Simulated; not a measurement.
**CsBr: a vibration from a frozen displacement**

Theory: DFT PBE, scalar-relativistic, plane waves, PAW. Settings: plane waves to 420 eV, k-mesh 6×6×6 (Γ-centred), Gaussian smearing 0.05 eV. Spin–orbit coupling is left out, which matters for the heavy elements here. No spin polarisation. Energies are free energies at this smearing, counted from the undisturbed cell; pressure is positive in compression.

The starting cell (as given, not relaxed at this level; it stands at 1.1 GPa):

```
Cs Br
1.0
     4.28600    0.00000    0.00000
     0.00000    4.28600    0.00000
     0.00000    0.00000    4.28600
Cs Br
1 1
Direct
  0.00000 0.00000 0.00000
  0.50000 0.50000 0.50000
```

Every Cs atom is moved by x along the Cartesian unit vector (0.000, 1.000, 0.000); the cell and all other atoms stay fixed. The cell's volume is 78.73 Å³; the moved atoms weigh 132.905 u together and the others 79.904 u. Some rows repeat others by symmetry and weren't run.

| x (Å) | ΔE (meV/cell) | total force on the moved atoms along the move (eV/Å) | pressure (GPa) |
| --- | --- | --- | --- |
| -0.5000 | 113.45 | 0.4657 | 2.1816 |
| -0.4375 | 86.30 | 0.4032 | 1.9205 |
| -0.3750 | 63.02 | 0.3420 | 1.6924 |
| -0.3125 | 43.52 | 0.2822 | 1.4982 |
| -0.2500 | 27.72 | 0.2237 | 1.3385 |
| -0.1875 | 15.53 | 0.1665 | 1.2139 |
| -0.1250 | 6.88 | 0.1104 | 1.1246 |
| -0.0625 | 1.72 | 0.0550 | 1.0709 |
| 0.0000 | 0.00 | 0.0000 | 1.0530 |
| 0.0625 | 1.72 | -0.0550 | 1.0709 |
| 0.1250 | 6.88 | -0.1104 | 1.1246 |
| 0.1875 | 15.53 | -0.1665 | 1.2139 |
| 0.2500 | 27.72 | -0.2237 | 1.3385 |
| 0.3125 | 43.52 | -0.2822 | 1.4982 |
| 0.3750 | 63.02 | -0.3420 | 1.6924 |
| 0.4375 | 86.30 | -0.4032 | 1.9205 |
| 0.5000 | 113.45 | -0.4657 | 2.1816 |

What frequency belongs to this motion?

The force constant is k = −dF/dx = 0.880 eV/Å², from the parabola through x = -0.0625, 0 and 0.0625. In every cell the moved atoms swing against the rest, so the mass is μ = m₁m₂/(m₁ + m₂) = 49.902 u, and ν̃ = 521.5 cm⁻¹ × √(|k|/μ) = 69 cm⁻¹, at this cell's pressure of 1.1 GPa. To first order in x, and within 1 %, the force on every atom lies along the move and, within each of the two groups, in proportion to the atom's mass, so this is itself a mode at the zone centre of this cell, taken without macroscopic field (the transverse frequency in a polar insulator).

How far does the harmonic law reach?

At x = -0.500 Å, kx²/2 = 110.00 meV against the computed 113.45 meV (+3.1 %): the well is still close to harmonic there.

The pressure changes with x². What does that say about the frequency under compression?

With E = k(V)x²/2, k ∝ V^(−2γ) and x scaling with the cell as V^(1/3), P − P0 = −∂E/∂V = (2γ − 2/3) ΔE/V. At x = 0.1250 Å, V(P − P0) = 78.73 × 0.07160 / 160.2 eV = 35.18 meV and ΔE = 6.88 meV, so γ = 1/3 + V(P − P0)/(2ΔE) = 2.89. This is the Grüneisen parameter of the motion under uniform scaling of the cell: shrinking the cell evenly by 1 % in volume raises the frequency by about 2.89 %.

Timing: 9 of the runs behind this (PBE single point; inputs of 2 atoms) took 2 to 4.2 s of wall time each (median 4.2 s), on one thread of Arm Neoverse V1. Launch command: `dft run input.yaml --threads 1 --pin off --max-ram 2560MiB --backend cpu --events-out ev --progress --plain --runs-dir out`. The hosts were shared with other jobs. The program was a development build.
